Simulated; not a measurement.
# ZrO2 (P-1): notebook, part 2 of 2

Earlier steps stand in the parts before.

### 3 Band structure, PBE

Input file input.yaml:

```yaml
crystal:
  lattice:
    - [5.4206002078, 0.0, 0.0]
    - [-1.9380668938, 5.0684057274, 0.0]
    - [-1.7099167322, -2.4858155556, 4.8865885436]
  atoms:
    - { symbol: Zr, position: [0.5, 0.0, 0.0] }
    - { symbol: Zr, position: [0.68253909, 0.81711481, 0.49966408] }
    - { symbol: Zr, position: [0.31746091, 0.18288519, 0.50033592] }
    - { symbol: O, position: [0.32644166, 0.82661231, 0.23044715] }
    - { symbol: O, position: [0.87397444, 0.03165411, 0.2855448] }
    - { symbol: O, position: [0.46459987, 0.62532707, 0.71210682] }
    - { symbol: O, position: [0.12602556, 0.96834589, 0.7144552] }
    - { symbol: O, position: [0.53540013, 0.37467293, 0.28789318] }
    - { symbol: O, position: [0.67355834, 0.17338769, 0.76955285] }
hamiltonian:
  xc: pbe
  pseudopotentials: { kind: paw }
kpoints:
  mp_grid: { grid: [5, 5, 5] }
  band_path:
    path:
      - [[-0.5, 0.0, 0.0], [0.0, 0.0, 0.0], [0.0, 0.0, 0.5]]
      - [[-0.5, 0.0, 0.5], [0.0, 0.0, 0.0], [0.0, 0.5, -0.5]]
      - [[-0.5, 0.5, -0.5], [0.0, 0.0, 0.0], [0.0, 0.5, 0.0]]
      - [[-0.5, 0.5, 0.0], [0.0, 0.0, 0.0]]
    npoints: 10
scf:
  occupations: { method: fermi_dirac, width: 0.05 }
  n_extra_bands: 22
output:
  forces: true
  stress: true
  eigenvalues: true
  fatbands: false
```

Potentials or basis: built-in PAW.

On the command line:

```
$ dft run input.yaml --threads 4 --pin off --max-ram 11264MiB --backend cpu --events-out ev --progress --plain --runs-dir out
```

Output:

```text
Warning: RAYON_NUM_THREADS=4 ignored (pool sized by the plan → 4); use --threads N
scf.n_extra_bands = 22 over 36 filled bands (N_el = 72.0): the run solves 58 bands
Engine: dft, x86_64-unknown-linux-gnu
Pseudopotentials: kind: paw
Pseudopotential: Zr, paw, valence charge 12, recommended cutoff 420 eV (normal), Zr.paw
Pseudopotential: O, paw, valence charge 6, recommended cutoff 420 eV (normal), O.paw
Functional definition: PBE
  parameter kappa = 0.804
  parameter beta = 0.06672455060314922
  exchange = pbe_x(kappa = kappa, mu = beta*pi^2/3)
  correlation = pbe_c(beta = beta)
Crystal: 9 atoms, lattice volume = 134.253 Å³
Basis set: ecut = 420 eV, 2605 PW (Γ), exchange–correlation on 80×80×80 points (8 copies of the dense FFT grid, shifted against one another)
Bands: 58, of which v1, the nominal top of the filled ones, is band 36 counted from 1 (35 counted from 0)
Symmetry: 2 space group operations
Space group: P-1 (ITA 2), of the structure as read, at distance tolerance 5.1e-5 Å
k-points: 63 of 125
Non-local potential: Zr, projectors of the file, l = 0: 3, l = 1: 2, l = 2: 2, l = 3: 2
Non-local potential: O, projectors of the file, l = 0: 2, l = 1: 2, l = 2: 1
PAW form: soft (Blöchl's): semilocal exchange-correlation on the pseudo side does not see the compensation charge
PAW one-centre angular grid: Zr, 590 points (default); XC on 64 Gauss nodes
PAW one-centre angular grid: O, 110 points (default); XC on 64 Gauss nodes
Initial density: superposition of atomic densities (neutral atoms: chi_scale 0, normalization atom), corrected by the library's trained network
Initial wavefunctions: pseudopotential atomic-orbital guess
Functional: x = pbe(κ = 0.804, μ = 0.2195149727645171), c = pbe(β = 0.06672455060314922)
[... 23 lines left out ...]
  E_xc         = -933.472693
  E_vxc        = -1144.826568  (∫ρ·V_xc dr)
  E_paw        = -9806.471733  (= ΣΔE_a)
  E_vpaw       = -449.778767  (= ΣTr[D̂ρ^β])
  E_aug_tail   = 0.014897  (compensation charges beyond the density's cutoff)
  E_ewald      = -4345.008624
  E_smearing   = -0.000000  (= −TS)
  E_closure    = -0.000000  (closes the sum)
  Σ components = -15971.393397   (vs F -15971.393397, Δ=0.00e0)
--- Forces (eV/Å), atoms counted from 1 ---
  atom   1  Zr     0.00000000     0.00000000     0.00000000
  atom   2  Zr    -0.03534730     0.01410108     0.00064370
  atom   3  Zr     0.03534730    -0.01410108    -0.00064370
  atom   4  O     -0.07471345    -0.10646614    -0.09903690
  atom   5  O      0.03680436     0.03806853    -0.02907363
  atom   6  O     -0.01050085    -0.04765491     0.03493159
  atom   7  O     -0.03680436    -0.03806853     0.02907363
  atom   8  O      0.01050085     0.04765491    -0.03493159
  atom   9  O      0.07471345     0.10646614     0.09903690
  max |Σ_I F_I| component: 1.39e-17 eV/Å
--- Stress (GPa, compression-positive) ---
        2.354317       0.050863       0.065170
        0.050863       2.344406       0.059505
        0.065171       0.059506       2.351177
  P = ⅓ Tr σ = 2.3500 GPa (23.500 kbar)
--- Band table (eV; the first three rows and the last of 63) ---
  k-point 0: bands = ["-40.7636", "-40.6581", "-40.6010", "-19.4172", "-19.2084", "-19.1373", "-19.0421", "-18.9290", "-18.7271", "-18.6961", "-18.6281", "-18.4951", "-10.2630", "-9.2444", "-9.1797", "-9.1635", "-9.1337", "-8.5458", "2.4871", "2.7829", "2.8127", "3.0706", "3.6237", "3.8881", "3.9457", "4.4110", "4.4214", "4.4687", "4.6257", "5.0599", "5.0715", "5.5295", "5.9700", "6.0653", "6.4005", "6.4679", "10.9801", "11.4117", "11.6428", "11.8005", "11.9867", "12.0008", "12.2270", "12.2412", "12.8515", "13.2003", "14.6619", "14.8589", "15.3212", "15.4518", "16.1527", "16.5910", "17.1841", "18.7317", "18.9842", "19.1499", "19.5471", "20.4566"]
  k-point 1: bands = ["-40.7597", "-40.6621", "-40.6010", "-19.3886", "-19.2756", "-19.1417", "-18.9673", "-18.8992", "-18.7286", "-18.7225", "-18.6349", "-18.5269", "-10.1122", "-9.4968", "-9.3923", "-8.9350", "-8.9067", "-8.6968", "2.7223", "2.8239", "2.8605", "3.0722", "3.3153", "3.8016", "4.0972", "4.1219", "4.4483", "4.6373", "4.8409", "5.0707", "5.2237", "5.6755", "5.7381", "5.8159", "6.2444", "6.4146", "11.1747", "11.4495", "11.6112", "11.7968", "11.8296", "12.0452", "12.3010", "12.3438", "13.0730", "13.1761", "14.4253", "14.9990", "15.2906", "15.3966", "16.3639", "16.5115", "16.5649", "18.6294", "18.8351", "19.0097", "19.4575", "20.6933"]
  k-point 2: bands = ["-40.7526", "-40.6693", "-40.6011", "-19.3568", "-19.3420", "-19.0712", "-18.9183", "-18.8874", "-18.7926", "-18.7117", "-18.6503", "-18.5625", "-9.7427", "-9.6713", "-9.5434", "-9.1067", "-8.7586", "-8.7326", "2.6706", "2.8746", "3.1396", "3.2880", "3.5607", "3.5809", "3.9976", "4.0382", "4.2551", "4.5207", "5.0467", "5.0940", "5.1567", "5.5524", "5.6834", "5.8726", "6.0410", "6.3351", "11.1677", "11.4470", "11.6119", "11.8056", "12.0959", "12.1267", "12.3338", "12.4195", "12.7304", "13.8965", "14.4256", "14.8452", "14.9777", "15.5406", "15.6316", "16.5112", "16.8897", "17.9584", "18.6626", "19.1082", "19.2402", "20.7553"]
  k-point 62: bands = ["-40.7567", "-40.6499", "-40.6164", "-19.3847", "-19.2818", "-19.0691", "-19.0037", "-18.8734", "-18.7588", "-18.7480", "-18.6381", "-18.5395", "-9.8265", "-9.6502", "-9.3956", "-9.1139", "-8.8808", "-8.6625", "2.6694", "2.8782", "3.0632", "3.1990", "3.3392", "3.7325", "3.8316", "4.1098", "4.3835", "4.5341", "4.9583", "5.1939", "5.4272", "5.5966", "5.6890", "5.9204", "6.1171", "6.1920", "10.7807", "11.3037", "11.5185", "11.5768", "11.9450", "12.1589", "12.2868", "12.8101", "13.2848", "13.8890", "14.2070", "14.6201", "15.2171", "15.5064", "15.9947", "16.8107", "16.9207", "17.4480", "18.3135", "18.9795", "19.3165", "20.3920"]
```

bands.tsv:

```text
[... 96 lines left out ...]
```

It took 7.3 s on 4 threads of Intel Xeon Platinum 8488C (Sapphire Rapids), shared host; peak memory 0.77 GiB.

What came out:

```
Free energy             : -15971.3934 eV
Pressure                : 2.3 GPa
Largest force           : 0.163 eV/Å
Band gap on the k mesh  : 4.10 eV, indirect (least direct gap 4.46 eV)
Band gap along the path : 4.07 eV, indirect (least direct gap 4.45 eV)
```

Forces on the atoms (eV/Å):
```
Zr   0.000  0.000  0.000
Zr  -0.035  0.014  0.001
Zr   0.035 -0.014 -0.001
O   -0.075 -0.106 -0.099
O    0.037  0.038 -0.029
O   -0.011 -0.048  0.035
O   -0.037 -0.038  0.029
O    0.011  0.048 -0.035
O    0.075  0.106  0.099
```

Levels at the corners of the path, in eV from the valence-band top:
```tsv
point	band 33	band 34	band 35	band 36	band 37	band 38	band 39	band 40
X	-0.81	-0.55	-0.42	-0.38	4.65	4.79	5.09	5.28
Γ	-0.50	-0.40	-0.07	0.00	4.51	4.94	5.17	5.33
Y	-0.79	-0.70	-0.36	-0.15	4.65	4.95	5.25	5.32
L	-0.54	-0.47	-0.39	-0.12	4.46	4.79	4.96	5.21
Γ	-0.50	-0.40	-0.07	0.00	4.51	4.94	5.17	5.33
Z	-0.53	-0.47	-0.39	-0.12	4.45	4.81	4.94	5.21
N	-0.70	-0.59	-0.44	-0.41	4.50	4.70	5.28	5.54
Γ	-0.50	-0.40	-0.07	0.00	4.51	4.94	5.17	5.33
M	-0.82	-0.55	-0.41	-0.38	4.63	4.77	5.09	5.29
R	-0.95	-0.49	-0.41	-0.38	4.07	4.86	4.96	5.38
Γ	-0.50	-0.40	-0.07	0.00	4.51	4.94	5.17	5.33
```

Caveat: the pressure holds a Pulay correction of +0.5 GPa for the finite cutoff. Expect the measured gap to be larger: semilocal functionals such as PBE lack the derivative discontinuity.

### 4 Band structure, PBEsol

input.yaml, as its differences from that of step 3:

```diff
@@ -16,3 +16,3 @@
 hamiltonian:
-  xc: pbe
+  xc: pbesol
   pseudopotentials: { kind: paw }
```

On the command line:

```
$ dft run input.yaml --threads 4 --pin off --max-ram 11264MiB --backend cpu --events-out ev --progress --plain --runs-dir out
```

It took 7.3 s on 4 threads of Intel Xeon Platinum 8488C (Sapphire Rapids), shared host; peak memory 0.78 GiB.

It converged, with:

```yaml
Free_energy: -15766.1973 eV
Pressure: -2.3 GPa
Largest_force: 0.134 eV/Å
Band_gap_on_the_k_mesh: 4.05 eV, indirect (least direct gap 4.41 eV)
Band_gap_along_the_path: 4.01 eV, indirect (least direct gap 4.40 eV)
```

Forces in eV/Å, atoms in the order of the input:
```
Zr   0.000  0.000  0.000
Zr  -0.114  0.070  0.001
Zr   0.114 -0.070 -0.001
O    0.065  0.097  0.065
O   -0.015 -0.037  0.037
O    0.045  0.027 -0.028
O    0.015  0.037 -0.037
O   -0.045 -0.027  0.028
O   -0.065 -0.097 -0.065
```

Stress tensor (GPa, compression positive):
```
-2.36  0.21  0.33
 0.21 -2.25  0.44
 0.33  0.44 -2.28
```

Levels at the corners of the path, in eV from the valence-band top:
```csv
point,band 32,band 33,band 34,band 35,band 36,band 37,band 38,band 39,band 40,band 41
X,-1.02,-0.83,-0.56,-0.42,-0.38,4.60,4.74,5.05,5.24,5.51
Γ,-0.95,-0.50,-0.40,-0.07,0.00,4.46,4.88,5.14,5.30,5.48
Y,-0.91,-0.79,-0.71,-0.36,-0.14,4.60,4.90,5.22,5.27,5.62
L,-0.83,-0.54,-0.48,-0.40,-0.12,4.40,4.74,4.92,5.18,5.46
Γ,-0.95,-0.50,-0.40,-0.07,0.00,4.46,4.88,5.14,5.30,5.48
Z,-0.83,-0.54,-0.47,-0.40,-0.12,4.39,4.76,4.89,5.17,5.45
N,-0.75,-0.70,-0.59,-0.44,-0.42,4.44,4.65,5.25,5.51,5.64
Γ,-0.95,-0.50,-0.40,-0.07,0.00,4.46,4.88,5.14,5.30,5.48
M,-1.01,-0.83,-0.56,-0.41,-0.38,4.59,4.73,5.05,5.25,5.51
R,-1.00,-0.97,-0.49,-0.41,-0.38,4.01,4.81,4.92,5.33,5.62
Γ,-0.95,-0.50,-0.40,-0.07,0.00,4.46,4.88,5.14,5.30,5.48
```

Caveat: the pressure holds a Pulay correction of +0.6 GPa for the finite cutoff; the PAW data sets come from PBE, with cores solved anew for the run's functional, which leaves a small shift of forces and pressure. PBEsol gaps usually lie below the measured ones, often by a third to a half.

### 5 The runs side by side

| level | gap on the mesh (eV) | pressure (GPa) | largest force (eV/Å) |
| --- | --- | --- | --- |
| LDA | 4.00 | -6.1 | 0.41 |
| PBE | 4.10 | 2.3 | 0.16 |
| PBEsol | 4.05 | -2.3 | 0.13 |

Alike in all rows: task band structure; potentials or basis built-in PAW; no spin polarisation; cell as given; k mesh 5 × 5 × 5; cutoff (eV) 420; smearing fermi-dirac 0.05 eV.

On the cell as given the gap runs from 3.97 eV (LDA) to 4.07 eV (PBE). The pressure there spans -6.1 GPa (LDA) to 2.3 GPa (PBE); a positive pressure means that this level wants a larger cell, a negative one a smaller.

Caveats: the PAW data sets come from PBE, with cores solved anew for the run's functional, which leaves a small shift of forces and pressure (some runs).

Total energies depend on the potentials used, so only differences within one code and one set of settings carry meaning.
